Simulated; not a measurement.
Space group P-6m2 (No. 187). a = 3.268 Å, b = 3.268 Å, c = 3.220 Å, α = 90.00°, β = 90.00°, γ = 120.00°
| atom | site | symmetry | x | y | z |
| --- | --- | --- | --- | --- | --- |
| Ti | 1e | -6m2 | 0.6667 | 0.3333 | 0.0000 |
| S | 1b | -6m2 | 0.0000 | 0.0000 | 0.5000 |

Equation of state of this TiS structure (not necessarily the ground state), with shape and atoms relaxed at each volume where symmetry leaves them free. It has no gap at any of these volumes. All numbers below come from DFT PBE, scalar-relativistic, plane waves, PAW.

Plane waves to 420 eV, a k mesh through Γ of 15×15×14 on the computed 2-atom cell and Gaussian smearing (0.10 eV); no spin polarisation.

```csv
V (Å³/atom),E − E(largest V) (meV/atom),P (GPa)
13.100,61.48,23.29
13.547,7.02,16.00
13.993,-28.68,9.79
14.440,-48.39,4.50
14.886,-54.46,-0.01
15.333,-48.92,-3.85
15.779,-33.47,-7.12
16.375,0.00,-10.74
```

**Question.** Fit a third-order Birch–Murnaghan equation to E(V).

**Answer.** V0 = 14.89 Å³/atom, B0 = 139 GPa, B0' = 4.3.

Wall times with 2 atoms in the input, where recorded: PBE fixed-volume relaxation (7 runs), 34 to 39 s each; PBE cell relaxation, 39 s. They ran on one thread of Arm Neoverse V1. This isn't a like-for-like benchmark. The hosts were shared, and the program was a development build.
